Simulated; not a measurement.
A relaxation computed with an electronic-structure code, from input to last step.

```yaml
crystal:
  lattice:
    - [4.4364155923, 0.0, 0.0]
    - [0.0, 4.4368493966, 0.0]
    - [0.0, 0.0, 2.9952567117]
  atoms:
    - { symbol: V, position: [0.0, 0.0, 0.5], spin: 0.95 }
    - { symbol: V, position: [0.5, 0.5, 0.0], spin: 0.95 }
    - { symbol: O, position: [0.2989318643, 0.298972927, 0.5] }
    - { symbol: O, position: [0.7010681357, 0.701027073, 0.5] }
    - { symbol: O, position: [0.2010681357, 0.798972927, 0.0] }
    - { symbol: O, position: [0.7989318643, 0.201027073, 0.0] }
basis:
  ecutwfc: 420
kpoints:
  mp_grid: { grid: [6, 6, 10] }
hamiltonian:
  xc: pbe
  hubbard: { sites: [{ species: V, l: d, u_eff: 3.25 }] }
scf:
  occupations: { method: gaussian, width: 0.02 }
output:
  forces: true
  stress: true
  eigenvalues: true
  populations: true
magnetization:
  spin_polarized: true
relax:
  adjacent_minimum: "off"
  f_tol: 0.01
  max_steps: 30
  cell: { stress_tol: 0.1, fix: [volume] }
```

```bash
dft run input.yaml --threads 2 --pin off --max-ram 5120MiB --backend cpu --events-out ev --progress --plain --runs-dir out
```

The calculation used DFT PBE+U, scalar-relativistic, plane waves, PAW.

The volume is held at 0.97 times that of the relaxed cell.

Of 4 frames 3 are shown, positions in Å and forces in eV/Å; the SCF threshold varies from step to step. Steps run on the plane waves of an earlier cell, with a Pulay correction in the pressure. The basis is chosen afresh for the last frame, the zero of the energies, and at times for earlier ones too; energy and pressure step there, also at an unchanged geometry.

```xyz
6
Lattice="4.4364 0.0000 0.0000 0.0000 4.4368 0.0000 0.0000 0.0000 2.9953" Properties=species:S:1:pos:R:3:forces:R:3 pbc="T T T" step=1 free_energy_over_end_meV_per_atom=0.05 pressure_GPa=7.67
V     0.0000    0.0000    1.4976    0.0000    0.0000    0.0000
V     2.2182    2.2184    0.0000    0.0000    0.0000    0.0000
O     1.3262    1.3265    1.4976   -0.0094   -0.0094    0.0000
O     3.1102    3.1104    1.4976    0.0094    0.0094    0.0000
O     0.8920    3.5449    0.0000    0.0094   -0.0094    0.0000
O     3.5444    0.8919    0.0000   -0.0094    0.0094    0.0000
6
Lattice="4.4340 0.0000 0.0000 0.0000 4.4342 0.0000 0.0000 0.0000 2.9987" Properties=species:S:1:pos:R:3:forces:R:3 pbc="T T T" step=2 free_energy_over_end_meV_per_atom=0.02 pressure_GPa=7.65
V     0.0000    0.0000    1.4994    0.0000    0.0000    0.0000
V     2.2170    2.2171    0.0000    0.0000    0.0000    0.0000
O     1.3259    1.3261    1.4994   -0.0144   -0.0145    0.0000
O     3.1080    3.1080    1.4994    0.0144    0.0145    0.0000
O     0.8910    3.5432    0.0000    0.0144   -0.0145    0.0000
O     3.5429    0.8909    0.0000   -0.0144    0.0145    0.0000
6
Lattice="4.4328 0.0000 0.0000 0.0000 4.4329 0.0000 0.0000 0.0000 3.0004" Properties=species:S:1:pos:R:3:forces:R:3 pbc="T T T" step=4 free_energy_over_end_meV_per_atom=0.00 pressure_GPa=7.63
V     0.0000    0.0000    1.5002    0.0000    0.0000    0.0000
V     2.2164    2.2165    0.0000    0.0000    0.0000    0.0000
O     1.3251    1.3253    1.5002   -0.0048   -0.0049    0.0000
O     3.1077    3.1076    1.5002    0.0048    0.0049    0.0000
O     0.8913    3.5417    0.0000    0.0048   -0.0049    0.0000
O     3.5415    0.8912    0.0000   -0.0048    0.0049    0.0000
```

Time: 82 s on 2 threads of Arm Neoverse V1, with other jobs on the host, peak memory 0.72 GiB.

The state reached may not be the lowest one. Moments started parallel, and an antiferromagnetic order may lie lower.